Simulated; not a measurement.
CF4 on the (110) surface of InP, space group F-43m (No. 216) (top face towards +c; held atoms: 1, 2, 3, 4, 5, 6, 7, 8, 9, 10, 11, 12, 13, 14, 15, 16), one molecule per 100.5 Å². Starting structure (flat, lowest atom F over a bridge In-In site; the molecule's atoms stand last):

```
CELL_PARAMETERS angstrom
8.42881 0.00000 0.00000
0.00000 11.92014 0.00000
0.00000 0.00000 26.44041
ATOMIC_POSITIONS crystal
In 0.25000 0.75000 0.30257
In 0.25000 0.25000 0.30257
In 0.75000 0.75000 0.30257
In 0.75000 0.25000 0.30257
P 0.50000 0.12500 0.30257
P 0.50000 0.62500 0.30257
P 0.00000 0.12500 0.30257
P 0.00000 0.62500 0.30257
In 0.50000 0.50000 0.38226
In 0.50000 0.00000 0.38226
In 0.00000 0.50000 0.38226
In 0.00000 0.00000 0.38226
P 0.75000 0.87500 0.38226
P 0.75000 0.37500 0.38226
P 0.25000 0.87500 0.38226
P 0.25000 0.37500 0.38226
In 0.75000 0.25095 0.46568
In 0.75000 0.75095 0.46568
In 0.25000 0.25095 0.46568
In 0.25000 0.75095 0.46568
P 0.00000 0.62733 0.46254
P 0.00000 0.12733 0.46254
P 0.50000 0.62733 0.46254
P 0.50000 0.12733 0.46254
In 0.00000 0.96882 0.52636
In 0.00000 0.46882 0.52636
In 0.50000 0.96882 0.52636
In 0.50000 0.46882 0.52636
P 0.25000 0.36225 0.54974
P 0.25000 0.86225 0.54974
P 0.75000 0.36225 0.54974
P 0.75000 0.86225 0.54974
F 0.16339 0.49062 0.70136
C 0.28523 0.45013 0.67155
F 0.42458 0.50472 0.68384
F 0.30295 0.33637 0.67978
F 0.25000 0.46882 0.62122
```

Method: DFT PBE, scalar-relativistic, plane waves, PAW. Plane waves to 420 eV, a k mesh through Γ of 2×2×1 on the computed 37-atom cell and Gaussian smearing (0.05 eV); no spin polarisation. A dipole correction removes the field between periodic images along c.

E_ads is per molecule, from the clean relaxed slab and the free relaxed molecule; negative means bound; no zero-point or thermal terms, forces under 0.04 eV/Å, and the free molecule is spin-polarised where open-shell. Heights count from the highest slab atom.

Q: How strongly does it adsorb?

A: -0.01 eV.

Q: Does the molecule survive, and how close does it come to the surface?

A: It stays whole. Its lowest atom lies 3.39 Å over the highest slab atom; shortest contacts F–P 4.10 Å.

Q: How does the dipole along +c change?

A: The dipole changes by +0.005 e·Å a cell.

Each end is the local minimum that its start leads to. This functional has no dispersion correction, so weak binding is underestimated.

Wall times, where recorded: PBE cell relaxation (2 atoms), 3.9 s on 2 threads; PBE single point (3 runs, 5 to 37 atoms), 5.3 to 73 s each on 4 threads; PBE relaxation (4 runs, 5 to 37 atoms), 12 s to 15 min each on 4 threads. They ran on Arm Neoverse V1 or Arm Neoverse V2. Launch command of the longest: `dft run input.yaml --threads 4 --pin off --max-ram 10240MiB --backend cpu --events-out ev --progress --plain --runs-dir out`. Each time covers all that its run computed. The hosts were shared with other jobs. The program was a development build.
